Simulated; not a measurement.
# TiTe (P6_3/mmc): notebook

One crystal, TiTe, is run at these levels: PBE+D3(BJ)-ATM, PBE+D4; tasks: relaxation of cell and atoms.

Program: an electronic-structure code. These are calculated values, not measurements. Logs are shortened: lines on timing, memory, paths and dates and some standing lists are left out, and cuts for length are marked.

## Step 1: The structure

The structure is hexagonal, space group P6_3/mmc (No. 194). Conventional cell: a = 3.842 Å, b = 3.842 Å, c = 6.403 Å, α = 90.00°, β = 90.00°, γ = 120.00°. Te (site symmetry -6m2) is surrounded by 6 Ti at 2.74 Å. Ti (site symmetry -3m) has 6 Te at 2.74 Å as nearest neighbours.

## Step 2: Relaxation of cell and atoms, PBE+D3(BJ)-ATM

input.yaml

```yaml
crystal:
  lattice:
    - [3.842, 0.0, 0.0]
    - [-1.921, 3.3272696013, 0.0]
    - [0.0, 0.0, 6.403]
  atoms:
    - { symbol: Te, position: [0.6666666667, 0.3333333333, 0.75] }
    - { symbol: Te, position: [0.3333333333, 0.6666666667, 0.25] }
    - { symbol: Ti, position: [0.0, 0.0, 0.5] }
    - { symbol: Ti, position: [0.0, 0.0, 0.0] }
hamiltonian:
  xc: pbe
  pseudopotentials: { kind: paw }
  dispersion: d3bjatm
kpoints:
  mp_grid: { grid: [8, 8, 4] }
scf:
  occupations: { method: fermi_dirac, width: 0.05 }
output:
  forces: true
  stress: true
  eigenvalues: true
relax:
  f_tol: 0.01
  max_steps: 40
  cell: { stress_tol: 0.05 }
```

Potentials or basis: built-in PAW.

Started as:

```bash
> dft run input.yaml --threads 2 --pin off --max-ram 5632MiB --backend cpu --events-out ev --progress --plain --runs-dir out
```

Log:

```text
Warning: RAYON_NUM_THREADS=2 ignored (pool sized by the plan → 2); use --threads N
Engine: dft, aarch64-unknown-linux-gnu
Pseudopotentials: kind: paw
Pseudopotential: Te, paw, valence charge 16, recommended cutoff 420 eV (normal), Te.paw
Pseudopotential: Ti, paw, valence charge 12, recommended cutoff 420 eV (normal), Ti.paw
Functional definition: PBE
  parameter kappa = 0.804
  parameter beta = 0.06672455060314922
  exchange = pbe_x(kappa = kappa, mu = beta*pi^2/3)
  correlation = pbe_c(beta = beta)
Crystal: 4 atoms, lattice volume = 81.852 Å³
Basis set: ecut = 420 eV, 1617 PW (Γ), exchange–correlation on 54×54×90 points (8 copies of the dense FFT grid, shifted against one another)
Bands: 34, of which v1, the nominal top of the filled ones, is band 28 counted from 1 (27 counted from 0)
Symmetry: 24 space group operations
Space group: P63/mmc (ITA 194), of the structure as read, at distance tolerance 4.3e-5 Å
k-points: 30 of 256
Non-local potential: Te, projectors of the file, l = 0: 2, l = 1: 2, l = 2: 2, l = 3: 2
Non-local potential: Ti, projectors of the file, l = 0: 3, l = 1: 2, l = 2: 3, l = 3: 1
PAW form: soft (Blöchl's): semilocal exchange-correlation on the pseudo side does not see the compensation charge
PAW one-centre angular grid: Te, 590 points (default); XC on 64 Gauss nodes
PAW one-centre angular grid: Ti, 590 points (default); XC on 64 Gauss nodes
Initial density: superposition of atomic densities (neutral atoms: chi_scale 0, normalization atom), corrected by the library's trained network
Initial wavefunctions: pseudopotential atomic-orbital guess
Functional: x = pbe(κ = 0.804, μ = 0.2195149727645171), c = pbe(β = 0.06672455060314922)
SCF iter   1: F=—  HF=-18963.629308 eV  |F-HF|=—  |Δ(HF+E_count)|=         —  Δρ=2.62e-3  dr2=3.88e-3  ethr=1.77e-3  ⟨swp⟩=6.1  Hψ=4223  notcnv=0
preconditioner: auto → Kerker (q_TF=auto, 2.561 Å⁻¹)  [metal: Δε(μ)=0.011 eV  Ē_g=6.332 eV  σ=0.050 eV  W_gap=0.05  n_scr=22 (ndim 8)  ℏωp=18.4 eV  f_vac=0.000  D(μ)=4.31/eV (n_scr^D=36)]
SCF iter   2: F=—  HF=-18963.627740 eV  |F-HF|=—  |Δ(HF+E_count)|=   1.57e-3  Δρ=1.28e-3  dr2=9.34e-4  ethr=6.92e-6  ⟨swp⟩=2.8  Hψ=2034  notcnv=0
SCF iter   3: F=—  HF=-18963.627852 eV  |F-HF|=—  |Δ(HF+E_count)|=   1.11e-4  Δρ=3.15e-4  dr2=7.07e-5  ethr=1.67e-6  ⟨swp⟩=2.0  Hψ=1296  notcnv=0
SCF iter   4: F=—  HF=-18963.627865 eV  |F-HF|=—  |Δ(HF+E_count)|=   1.39e-5  Δρ=1.19e-4  dr2=1.54e-5  ethr=1.26e-7  ⟨swp⟩=2.8  Hψ=1762  notcnv=0
SCF iter   5: F=—  HF=-18963.627866 eV  |F-HF|=—  |Δ(HF+E_count)|=   7.21e-7  Δρ=3.27e-5  dr2=1.49e-6  ethr=2.76e-8  ⟨swp⟩=2.0  Hψ=1238  notcnv=0
SCF iter   6: F=-18963.627866 eV  HF=-18963.627866 eV  |F-HF|=8.26e-10  |Δ(HF+E_count)|=   1.22e-7  Δρ=8.42e-6  dr2=5.18e-8  ethr=1.79e-10  ⟨swp⟩=3.8  Hψ=4457  notcnv=0
SCF 1 converged in 6 iterations: F = -18963.627866 eV  dr2 = 5.18e-8
relax step   1: F+E_penalty+E_count = -18963.62786601 eV  Δ(F+E_penalty+E_count) = +0.000e0 eV  max|allowed force component| = 2.776e-17 eV/Å  Δτ_max = 0.0000 Å  P = +3.681 GPa  Ω = 81.852 Å³  (6 SCF iters, dr2 threshold 1.00e-7 eV, accepted)
Crystal: 4 atoms, lattice volume = 86.031 Å³
Basis set: ecut = 420 eV, 1655 PW (Γ), exchange–correlation on 54×54×90 points (8 copies of the dense FFT grid, shifted against one another)
Initial density: handed on by an earlier stage of this run
Initial wavefunctions: those handed on with the density
iter 1 solved again at ethr=1.35e-4 eV; its pass at ethr=3.10e-3 eV (dr2=7.53e-2 eV) is discarded
SCF iter   1: F=—  HF=-18963.750565 eV  |F-HF|=—  |Δ(HF+E_count)|=         —  Δρ=6.75e-3  dr2=7.52e-2  ethr=1.35e-4  ⟨swp⟩=1.0  Hψ=5107  notcnv=0
preconditioner: auto → Kerker (q_TF=auto, 2.540 Å⁻¹)  [metal: Δε(μ)=0.018 eV  Ē_g=6.230 eV  σ=0.050 eV  W_gap=0.09  n_scr=22 (ndim 8)  ℏωp=17.9 eV  f_vac=0.000  D(μ)=4.00/eV (n_scr^D=36)]
SCF iter   2: F=—  HF=-18963.737675 eV  |F-HF|=—  |Δ(HF+E_count)|=   1.29e-2  Δρ=3.55e-3  dr2=2.26e-2  ethr=1.34e-4  ⟨swp⟩=2.0  Hψ=1331  notcnv=0
SCF iter   3: F=—  HF=-18963.731451 eV  |F-HF|=—  |Δ(HF+E_count)|=   6.22e-3  Δρ=9.75e-4  dr2=1.73e-3  ethr=4.04e-5  ⟨swp⟩=2.0  Hψ=1326  notcnv=0
SCF iter   4: F=—  HF=-18963.731039 eV  |F-HF|=—  |Δ(HF+E_count)|=   4.12e-4  Δρ=3.08e-4  dr2=1.10e-4  ethr=3.09e-6  ⟨swp⟩=2.0  Hψ=1326  notcnv=0
SCF iter   5: F=—  HF=-18963.731046 eV  |F-HF|=—  |Δ(HF+E_count)|=   6.26e-6  Δρ=8.86e-5  dr2=8.53e-6  ethr=1.97e-7  ⟨swp⟩=2.0  Hψ=1265  notcnv=0
SCF iter   6: F=—  HF=-18963.731047 eV  |F-HF|=—  |Δ(HF+E_count)|=   9.03e-7  Δρ=2.54e-5  dr2=5.84e-7  ethr=1.52e-8  ⟨swp⟩=2.0  Hψ=1314  notcnv=0
SCF iter   7: F=-18963.731047 eV  HF=-18963.731047 eV  |F-HF|=1.59e-8  |Δ(HF+E_count)|=   1.61e-7  Δρ=7.61e-6  dr2=6.88e-8  ethr=7.14e-10  ⟨swp⟩=5.7  Hψ=3846  notcnv=0
SCF 2 converged in 7 iterations: F = -18963.731047 eV  dr2 = 6.88e-8
relax step   2: F+E_penalty+E_count = -18963.73104667 eV  Δ(F+E_penalty+E_count) = -1.032e-1 eV  max|allowed force component| = 9.252e-18 eV/Å  Δτ_max = 0.0000 Å  P = -2.088 GPa  Ω = 86.031 Å³  energy of the carried Pulay correction = -7.707e-4 eV  (7 SCF iters, dr2 threshold 4.00e-7 eV, accepted)
Crystal: 4 atoms, lattice volume = 84.500 Å³
iter 1 solved again at ethr=7.88e-5 eV; its pass at ethr=3.10e-3 eV (dr2=4.41e-2 eV) is discarded
SCF iter   1: F=—  HF=-18963.876994 eV  |F-HF|=—  |Δ(HF+E_count)|=         —  Δρ=6.18e-3  dr2=4.36e-2  ethr=7.88e-5  ⟨swp⟩=2.0  Hψ=5351  notcnv=0
[... 67 lines left out ...]
SCF iter   6: F=-18963.916135 eV  HF=-18963.916135 eV  |F-HF|=9.09e-11  |Δ(HF+E_count)|=   2.71e-9  Δρ=8.43e-7  dr2=4.65e-10  ethr=2.32e-11  ⟨swp⟩=2.3  Hψ=3113  notcnv=0
SCF 8 converged in 6 iterations: F = -18963.916135 eV  dr2 = 4.65e-10
relax step   8: F+E_penalty+E_count = -18963.91613532 eV  Δ(F+E_penalty+E_count) = -2.415e-4 eV  max|allowed force component| = 4.590e-17 eV/Å  Δτ_max = 0.0000 Å  P = -0.006 GPa  Ω = 81.692 Å³  energy of the carried Pulay correction = -9.250e-6 eV  (6 SCF iters, dr2 threshold 3.01e-7 eV, accepted)
iter 1 solved again at ethr=4.34e-8 eV; its pass at ethr=3.10e-3 eV (dr2=2.43e-5 eV) is discarded
SCF iter   1: F=—  HF=-18963.916132 eV  |F-HF|=—  |Δ(HF+E_count)|=         —  Δρ=9.48e-6  dr2=2.77e-9  ethr=4.34e-8  ⟨swp⟩=3.6  Hψ=6767  notcnv=0
eigensolver tolerance schedule: the retry pair's looser diagonalisation over-reported the residual by 8785.76 of it (diagonalisation noise at 0.14 of the residual, at the tolerance the schedule requests for it); recorded, not acted on — ethr = c·dr2/N_el stays at c = 1.0e-1
preconditioner: auto → Kerker (q_TF=auto, 2.562 Å⁻¹)  [metal: Δε(μ)=0.008 eV  Ē_g=6.328 eV  σ=0.050 eV  W_gap=0.04  n_scr=22 (ndim 8)  ℏωp=18.4 eV  f_vac=0.000  D(μ)=3.07/eV (n_scr^D=24)]
SCF iter   2: F=—  HF=-18963.916149 eV  |F-HF|=—  |Δ(HF+E_count)|=   1.72e-5  Δρ=4.75e-6  dr2=6.00e-10  ethr=4.94e-12  ⟨swp⟩=3.1  Hψ=2388  notcnv=0
SCF iter   3: F=—  HF=-18963.916150 eV  |F-HF|=—  |Δ(HF+E_count)|=   6.26e-8  Δρ=1.28e-6  dr2=7.22e-11  ethr=1.07e-12  ⟨swp⟩=1.2  Hψ=1026  notcnv=0
iter 4 did not close the SCF: its close was put off for the readings that it lacked (scf_convergence_deferred on its scf_iter line)
SCF iter   4: F=-18963.916150 eV  HF=-18963.916150 eV  |F-HF|=1.82e-11  |Δ(HF+E_count)|=   4.66e-9  Δρ=1.15e-7  dr2=5.03e-12  ethr=1.00e-12  ⟨swp⟩=1.0  Hψ=1020  notcnv=0
iter 5 did not close the SCF: its close was put off for the readings that it lacked (scf_convergence_deferred on its scf_iter line)
SCF iter   5: F=-18963.916150 eV  HF=-18963.916150 eV  |F-HF|=0.00e0  |Δ(HF+E_count)|=  2.55e-11  Δρ=1.87e-8  dr2=2.99e-13  ethr=1.00e-12  ⟨swp⟩=1.0  Hψ=1020  notcnv=0
iter 6 did not close the SCF: its close was put off for the readings that it lacked (scf_convergence_deferred on its scf_iter line)
SCF iter   6: F=-18963.916150 eV  HF=-18963.916150 eV  |F-HF|=3.64e-12  |Δ(HF+E_count)|=  3.64e-12  Δρ=5.79e-9  dr2=1.85e-14  ethr=1.00e-12  ⟨swp⟩=1.0  Hψ=1020  notcnv=0
iter 7 did not close the SCF: its close was put off for the readings that it lacked (scf_convergence_deferred on its scf_iter line)
SCF iter   7: F=-18963.916150 eV  HF=-18963.916150 eV  |F-HF|=0.00e0  |Δ(HF+E_count)|=  3.64e-12  Δρ=1.64e-9  dr2=1.32e-15  ethr=1.00e-12  ⟨swp⟩=1.0  Hψ=1020  notcnv=0
SCF iter   8: F=-18963.916150 eV  HF=-18963.916150 eV  |F-HF|=3.64e-12  |Δ(HF+E_count)|=    0.00e0  Δρ=3.41e-10  dr2=6.84e-17  ethr=1.00e-12  ⟨swp⟩=1.6  Hψ=2239  notcnv=0
SCF 9 converged in 8 iterations: F = -18963.916150 eV  dr2 = 6.84e-17
relax step   9: F+E_penalty+E_count = -18963.91614952 eV  Δ(F+E_penalty+E_count) = -1.421e-5 eV  max|allowed force component| = 4.590e-17 eV/Å  Δτ_max = 0.0000 Å  P = -0.006 GPa  Ω = 81.692 Å³  stress off target by 1.55e-2 GPa  SCF on the basis re-selected at this cell (its energy is not comparable with the rows above)  (8 SCF iters)
basis re-selected at this cell: Δ(F+E_penalty+E_count) = -1.421e-5 eV, ΔP = -0.000 GPa vs the last step (what re-selecting the basis moved, of the pressure what is left beyond the Pulay correction that the steps carried, after the strain that the cell walked since its last selection, with what the two solves' SCF thresholds leave and, on support functions, any second-order correction that the steps lacked; it is no measure of the basis error at this ecutwfc). This SCF's stress stands 1.55e-2 GPa from its target on what of the cell is left free (relax.cell.stress_tol is 5.00e-2 GPa) and its largest allowed force component is 4.59e-17 eV/Å (relax.f_tol is 1.00e-2 eV/Å): within both
SCF converged after 8 iterations
Free energy (F): -18963.916150 eV
Harris-Foulkes:  -18963.916150 eV  (|F-HF|=3.64e-12)
Internal energy: -18963.891923 eV  (E = F + TS)
E sigma→0 (E₀):  -18963.904036 eV
Entropy (-TS):   -0.024226 eV (-6.057 meV/atom)
Fermi energy:    14.542117 eV
--- Per-component energies (eV) ---
  E_band       = -671.408887
  E_kinetic    = 913.744994
  E_local      = -3504.454347  (includes V_loc(G=0)·N_el)
  E_nonlocal   = -599.642090
  E_hartree    = 2041.810274
  E_xc         = -446.901920
  E_vxc        = -457.142522  (∫ρ·V_xc dr)
  E_paw        = -11423.894622  (= ΣΔE_a)
  E_vpaw       = -1107.535306  (= ΣTr[D̂ρ^β])
  E_aug_tail   = -0.000164  (compensation charges beyond the density's cutoff)
  E_ewald      = -5942.278673
  E_disp       = -2.275376  (pairwise vdW)
  E_smearing   = -0.024226  (= −TS)
  E_closure    = -0.000000  (closes the sum)
  Σ components = -18963.916150   (vs F -18963.916150, Δ=0.00e0)
--- Forces (eV/Å), atoms counted from 1 ---
  atom   1  Te     0.00000000     0.00000000     0.00000000
  atom   2  Te    -0.00000000    -0.00000000    -0.00000000
  atom   3  Ti    -0.00000000     0.00000000     0.00000000
  atom   4  Ti     0.00000000     0.00000000     0.00000000
  max |Σ_I F_I| component: 2.31e-18 eV/Å
--- Stress (GPa, compression-positive) ---
       -0.015542      -0.000000      -0.000000
        0.000000      -0.015542       0.000000
       -0.000000       0.000000       0.012071
  P = ⅓ Tr σ = -0.0063 GPa (-0.063 kbar)
--- Band table (eV; the first three rows and the last of 30) ---
  k-point 0: bands = ["-42.7320", "-42.7289", "-23.0462", "-23.0462", "-23.0434", "-23.0434", "-23.0420", "-23.0420", "-23.0388", "-23.0388", "-23.0296", "-23.0274", "-19.1124", "-19.0527", "-18.9916", "-18.9916", "-18.9847", "-18.9847", "0.5607", "1.7083", "7.4318", "12.0338", "12.0338", "12.1802", "12.7622", "14.3969", "14.3969", "14.5341", "14.5341", "14.6953", "14.6953", "15.3015", "15.3015", "15.6377"]
  k-point 1: bands = ["-42.7316", "-42.7293", "-23.0461", "-23.0461", "-23.0446", "-23.0446", "-23.0407", "-23.0407", "-23.0389", "-23.0389", "-23.0292", "-23.0277", "-19.1037", "-19.0615", "-18.9906", "-18.9906", "-18.9857", "-18.9857", "0.6951", "1.4932", "7.9341", "10.8397", "12.2047", "12.2047", "13.5096", "13.5096", "13.6939", "14.6120", "14.6120", "15.0135", "15.0135", "15.2934", "15.9374", "15.9374"]
  k-point 2: bands = ["-42.7304", "-42.7304", "-23.0457", "-23.0457", "-23.0457", "-23.0457", "-23.0395", "-23.0395", "-23.0395", "-23.0395", "-23.0285", "-23.0285", "-19.0827", "-19.0827", "-18.9882", "-18.9882", "-18.9882", "-18.9882", "1.0565", "1.0565", "9.2063", "9.2063", "12.7078", "12.7078", "12.7078", "12.7078", "14.5604", "14.5604", "14.8118", "14.8118", "14.8118", "14.8118", "17.1567", "17.1567"]
  k-point 29: bands = ["-42.7246", "-42.7246", "-23.0527", "-23.0527", "-23.0505", "-23.0505", "-23.0341", "-23.0341", "-23.0276", "-23.0276", "-23.0194", "-23.0194", "-19.0554", "-19.0554", "-19.0475", "-19.0475", "-19.0263", "-19.0263", "2.8572", "2.8572", "8.6471", "8.6471", "9.7909", "9.7909", "10.5056", "10.5056", "13.9685", "13.9685", "15.6740", "15.6740", "15.8395", "15.8395", "16.1695", "16.1695"]
--- Relaxed structure (7 steps of the walk, 7 accepted, 2 SCFs on fresh bases) ---
  F+E_penalty+E_count = -18963.91614952 eV   max|allowed force component| = 4.590e-17 eV/Å   (the final SCF, on the basis selected at the relaxed cell)
  cell:  # Å, volume = 81.6917 Å³
    - [3.6115088861766096, 6.36236132138517e-33, 3.4084078507420552e-34]
    - [-1.8057544430883048, 3.1276584414221866, 3.70737034749736e-34]
    - [0.0, 1.0414037400344933e-33, 7.232190872081324]
  atoms:
    - { symbol: Te, position: [0.6666666666666667, 0.3333333333333332, 0.7499999999999999] }
    - { symbol: Te, position: [0.33333333333333326, 0.6666666666666666, 0.24999999999999997] }
    - { symbol: Ti, position: [-1.610166328836708e-33, -2.7132747555935667e-35, 0.49999999999999994] }
    - { symbol: Ti, position: [-3.0584197851325127e-34, -1.6279648533561388e-35, -4.958261975169191e-35] }
```

It took 29 s on 2 threads of Arm Neoverse V1, shared host; peak memory 0.41 GiB.

Results:

- Free energy: -18963.9161 eV
- Relaxed volume: 20.42 Å³/atom
- Relaxed cell: a = 3.612 Å, b = 3.612 Å, c = 7.232 Å, α = 90.00°, β = 90.00°, γ = 120.00°
- Space group after relaxing (to 0.05 Å): P6_3/mmc (No. 194)
- Energy gained by relaxing: 72.1 meV/atom
- Ionic steps: 9
- Pressure after relaxing: 0.0 GPa
- Band gap on the k mesh: none (metal or under the smearing width)

Step by step:
```tsv
step	energy change (eV)	largest force (eV/Å)	volume (Å³)
1	0.0000	0.0000	81.85
2	-0.1032	0.0000	86.03
3	-0.2342	0.0000	84.50
4	-0.2701	0.0000	80.84
5	-0.2835	0.0000	81.81
6	-0.2840	0.0000	81.65
7	-0.2880	0.0000	81.65
8	-0.2883	0.0000	81.69
9	-0.2883	0.0000	81.69
```

Final structure:
```xyz
4
Lattice="3.6115 0.0000 0.0000 -1.8058 3.1277 0.0000 0.0000 0.0000 7.2322" Properties=species:S:1:pos:R:3 pbc="T T T"
Te    1.8058    1.0426    5.4241
Te    0.0000    2.0851    1.8080
Ti    0.0000    0.0000    3.6161
Ti    0.0000    0.0000    0.0000
```

Levels at points of the mesh, in eV from the Fermi level:
```
             k point  band 24  band 25  band 26  band 27  band 28  band 29  band 30  band 31  band 32  band 33
  (0.00, 0.00, 0.00)    -2.36    -1.78    -0.15    -0.15    -0.01    -0.01     0.15     0.15     0.76     0.76
 (0.00, 0.00, -0.50)    -1.83    -1.83    -1.83     0.02     0.02     0.27     0.27     0.27     0.27     2.61
 (0.00, -0.50, 0.00)    -4.21    -3.20    -2.00    -1.62    -0.88     0.43     1.31     1.43     1.45     1.63
(0.00, -0.50, -0.50)    -4.09    -2.74    -2.74    -1.13    -1.13     1.36     1.36     1.39     1.39     1.94
```

Caveat: the plane-wave basis is chosen anew once the cell has moved, so the energies of steps on either side of that aren't comparable; pairwise dispersion overbinds metals, which lowers pressure and volume.

## Step 3: Relaxation of cell and atoms, PBE+D4

Changes to input.yaml since step 2:

```diff
@@ -13,3 +13,3 @@
   pseudopotentials: { kind: paw }
-  dispersion: d3bjatm
+  dispersion: d4
 kpoints:
```

Potentials or basis: built-in PAW.

Started as:

```bash
> dft run input.yaml --threads 2 --pin off --max-ram 5632MiB --backend cpu --events-out ev --progress --plain --runs-dir out
```

It took 29 s on 2 threads of Arm Neoverse V1, shared host; peak memory 0.41 GiB.

It converged, with:

```
Free energy                            : -18963.3733 eV
Relaxed volume                         : 20.68 Å³/atom
Relaxed cell                           : a = 3.636 Å, b = 3.636 Å, c = 7.224 Å, α = 90.00°, β = 90.00°, γ = 120.00°
Space group after relaxing (to 0.05 Å) : P6_3/mmc (No. 194)
Energy gained by relaxing              : 71.3 meV/atom
Ionic steps                            : 9
Pressure after relaxing                : 0.0 GPa
Band gap on the k mesh                 : none (metal or under the smearing width)
```

The path:
```
step  energy change (eV)  largest force (eV/Å)  volume (Å³)
   1              0.0000                0.0000        81.85
   2             -0.1121                0.0000        86.95
   3             -0.2389                0.0000        85.28
   4             -0.2658                0.0000        81.79
   5             -0.2803                0.0000        82.81
   6             -0.2807                0.0000        82.68
   7             -0.2848                0.0000        82.68
   8             -0.2850                0.0000        82.71
   9             -0.2850                0.0000        82.71
```

Final structure:
```
Te Ti
1.0
     3.63616    0.00000    0.00000
    -1.81808    3.14901    0.00000
     0.00000    0.00000    7.22360
Te Ti
2 2
Cartesian
  1.8181 1.0497 5.4177
  0.0000 2.0993 1.8059
  0.0000 0.0000 3.6118
  0.0000 0.0000 0.0000
```

Levels at points of the mesh, in eV from the Fermi level:
| k point | band 24 | band 25 | band 26 | band 27 | band 28 | band 29 | band 30 | band 31 | band 32 | band 33 |
| --- | --- | --- | --- | --- | --- | --- | --- | --- | --- | --- |
| (0.00, 0.00, 0.00) | -2.30 | -1.73 | -0.15 | -0.15 | -0.02 | -0.02 | 0.07 | 0.07 | 0.75 | 0.75 |
| (0.00, 0.00, -0.50) | -1.87 | -1.87 | -1.87 | 0.04 | 0.04 | 0.26 | 0.26 | 0.26 | 0.26 | 2.56 |
| (0.00, -0.50, 0.00) | -4.20 | -3.20 | -2.04 | -1.59 | -0.83 | 0.43 | 1.26 | 1.38 | 1.45 | 1.57 |
| (0.00, -0.50, -0.50) | -4.05 | -2.75 | -2.75 | -1.10 | -1.10 | 1.32 | 1.32 | 1.37 | 1.37 | 1.91 |

Caveat: the plane-wave basis is chosen anew once the cell has moved, so the energies of steps on either side of that aren't comparable; pairwise dispersion overbinds metals, which lowers pressure and volume. Zero-point motion and thermal expansion aren't in these numbers.
